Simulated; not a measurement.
**Ga15BiP16: frames of a relaxation, Bi_Ga, charge +0, atoms relaxed at the host's cell**

All numbers are calculated (PBE, no spin polarisation, no spin-orbit coupling; PAW set soft_2, 420 eV, k-mesh 2×2×2 shifted by half a step), not measured.

Positions in Å and forces in eV/Å; free energies count from the last frame.

```
32
Lattice="-5.505 -5.505 5.505 5.505 5.505 5.505 -5.505 5.505 -5.505" Properties=species:S:1:pos:R:3:forces:R:3 pbc="T T T" step=1 dE=2.524eV
Bi    0.000    2.753    2.753    0.000    0.000    0.000
Ga    0.000    0.000    5.505    0.069   -0.091    0.091
Ga    2.753    2.753    5.505    0.091   -0.069    0.091
Ga   -5.505    2.753    2.753    0.000    0.000    0.000
Ga   -2.753    5.505    2.753   -0.091    0.091    0.069
Ga   -5.505    2.753   -2.753    0.000    0.000    0.000
Ga    0.000    5.505    0.000    0.069    0.091   -0.091
Ga   -2.753    2.753    5.505   -0.091    0.069    0.091
Ga   -5.505    0.000    0.000   -0.069    0.091    0.091
Ga   -2.753    2.753    0.000   -0.091   -0.069   -0.091
Ga    2.753    5.505    2.753    0.091    0.091   -0.069
Ga   -5.505   -2.753    2.753    0.000    0.000    0.000
Ga   -2.753    0.000    2.753   -0.091   -0.091   -0.069
Ga    0.000    0.000    0.000   -0.069   -0.091   -0.091
Ga   -2.753   -2.753    5.505    0.091    0.069   -0.091
Ga   -2.753    5.505   -2.753    0.091   -0.091    0.069
P     1.376    1.376    1.376    2.378   -2.378   -2.378
P    -4.129    4.129   -1.376   -0.013    0.040   -0.013
P    -1.376    6.881   -1.376   -0.040    0.013   -0.013
P    -4.129    1.376    1.376    0.040    0.013    0.013
P    -1.376    4.129    1.376   -2.378    2.378   -2.378
P     1.376    6.881    1.376   -0.013   -0.040    0.013
P    -4.129   -1.376    4.129   -0.013   -0.013    0.040
P    -1.376    1.376    4.129   -2.378   -2.378    2.378
P     1.376    4.129    4.129    2.378    2.378    2.378
P    -1.376    1.376   -1.376    0.013    0.013    0.040
P    -1.376   -1.376    6.881   -0.040   -0.013    0.013
P     1.376    1.376    6.881   -0.013    0.013   -0.040
P    -1.376   -1.376    1.376    0.013    0.040    0.013
P    -4.129    4.129    4.129    0.040   -0.013   -0.013
P    -6.881    1.376   -1.376    0.013   -0.040   -0.013
P    -6.881   -1.376    1.376    0.013   -0.013   -0.040
```

```
32
Lattice="-5.505 -5.505 5.505 5.505 5.505 5.505 -5.505 5.505 -5.505" Properties=species:S:1:pos:R:3:forces:R:3 pbc="T T T" step=2 dE=0.369eV
Bi    0.000    2.753    2.753    0.000    0.000    0.000
Ga    0.011   -0.025    5.530   -0.039   -0.044    0.044
Ga    2.777    2.742    5.530    0.044    0.039    0.044
Ga   -5.505    2.753    2.753    0.000    0.000    0.000
Ga   -2.777    5.530    2.763   -0.044    0.044   -0.039
Ga   -5.505    2.753   -2.753    0.000    0.000    0.000
Ga    0.011    5.530   -0.025   -0.039    0.044   -0.044
Ga   -2.777    2.763    5.530   -0.044   -0.039    0.044
Ga   -5.516    0.025    0.025    0.039    0.044    0.044
Ga   -2.777    2.742   -0.025   -0.044    0.039   -0.044
Ga    2.777    5.530    2.742    0.044    0.044    0.039
Ga   -5.505   -2.753    2.753    0.000    0.000    0.000
Ga   -2.777   -0.025    2.742   -0.044   -0.044    0.039
Ga   -0.011   -0.025   -0.025    0.039   -0.044   -0.044
Ga   -2.728   -2.742    5.481    0.044   -0.039   -0.044
Ga   -2.728    5.481   -2.742    0.044   -0.044   -0.039
P     1.490    1.263    1.263    0.778   -0.778   -0.778
P    -4.134    4.130   -1.381   -0.091   -0.065   -0.091
P    -1.378    6.887   -1.381    0.065    0.091   -0.091
P    -4.127    1.381    1.381   -0.065    0.091    0.091
P    -1.490    4.242    1.263   -0.778    0.778   -0.778
P     1.371    6.880    1.381   -0.091    0.065    0.091
P    -4.134   -1.381    4.130   -0.091   -0.091   -0.065
P    -1.490    1.263    4.242   -0.778   -0.778    0.778
P     1.490    4.242    4.242    0.778    0.778    0.778
P    -1.371    1.381   -1.375    0.091    0.091   -0.065
P    -1.378   -1.381    6.887    0.065   -0.091    0.091
P     1.371    1.381    6.880   -0.091    0.091    0.065
P    -1.371   -1.375    1.381    0.091   -0.065    0.091
P    -4.127    4.124    4.124   -0.065   -0.091   -0.091
P    -6.876    1.375   -1.381    0.091    0.065   -0.091
P    -6.876   -1.381    1.375    0.091   -0.091    0.065
```

```
32
Lattice="-5.505 -5.505 5.505 5.505 5.505 5.505 -5.505 5.505 -5.505" Properties=species:S:1:pos:R:3:forces:R:3 pbc="T T T" step=5 dE=0.000eV
Bi    0.000    2.753    2.753    0.000    0.000    0.000
Ga    0.001   -0.048    5.553    0.021   -0.005    0.005
Ga    2.801    2.752    5.553    0.005   -0.021    0.005
Ga   -5.505    2.753    2.753    0.000    0.000    0.000
Ga   -2.801    5.553    2.753   -0.005    0.005    0.021
Ga   -5.505    2.753   -2.753    0.000    0.000    0.000
Ga    0.001    5.553   -0.048    0.021    0.005   -0.005
Ga   -2.801    2.753    5.553   -0.005    0.021    0.005
Ga   -5.506    0.048    0.048   -0.021    0.005    0.005
Ga   -2.801    2.752   -0.048   -0.005   -0.021   -0.005
Ga    2.801    5.553    2.752    0.005    0.005   -0.021
Ga   -5.505   -2.753    2.753    0.000    0.000    0.000
Ga   -2.801   -0.048    2.752   -0.005   -0.005   -0.021
Ga   -0.001   -0.048   -0.048   -0.021   -0.005   -0.005
Ga   -2.705   -2.752    5.457    0.005    0.021   -0.005
Ga   -2.705    5.457   -2.752    0.005   -0.005    0.021
P     1.564    1.189    1.189    0.008   -0.008   -0.008
P    -4.154    4.133   -1.401    0.006    0.007    0.006
P    -1.380    6.906   -1.401   -0.007   -0.006    0.006
P    -4.125    1.401    1.401    0.007   -0.006   -0.006
P    -1.564    4.317    1.189   -0.008    0.008   -0.008
P     1.351    6.878    1.401    0.006   -0.007   -0.006
P    -4.154   -1.401    4.133    0.006    0.006    0.007
P    -1.564    1.189    4.317   -0.008   -0.008    0.008
P     1.564    4.317    4.317    0.008    0.008    0.008
P    -1.351    1.401   -1.373   -0.006   -0.006    0.007
P    -1.380   -1.401    6.906   -0.007    0.006   -0.006
P     1.351    1.401    6.878    0.006   -0.006   -0.007
P    -1.351   -1.373    1.401   -0.006    0.007   -0.006
P    -4.125    4.104    4.104    0.007    0.006    0.006
P    -6.856    1.373   -1.401   -0.006   -0.007    0.006
P    -6.856   -1.401    1.373   -0.006    0.006   -0.007
```

Run times: 4 timed runs behind this (inputs of 2 to 32 atoms) took 0.91 to 35 s of wall time each, on 8 threads of Arm Neoverse V2. For example: PBE cell relaxation (2 atoms), 1.5 s; PBE single point (32 atoms), 6.8 s; PBE relaxation (32 atoms), 35 s. Launch command: `dft run input.yaml --threads 8 --pin off --max-ram 16384MiB --backend cpu --events-out ev --progress --plain --runs-dir out`. This isn't a like-for-like benchmark. The machines were shared, so the times are rough. The program was a development build.
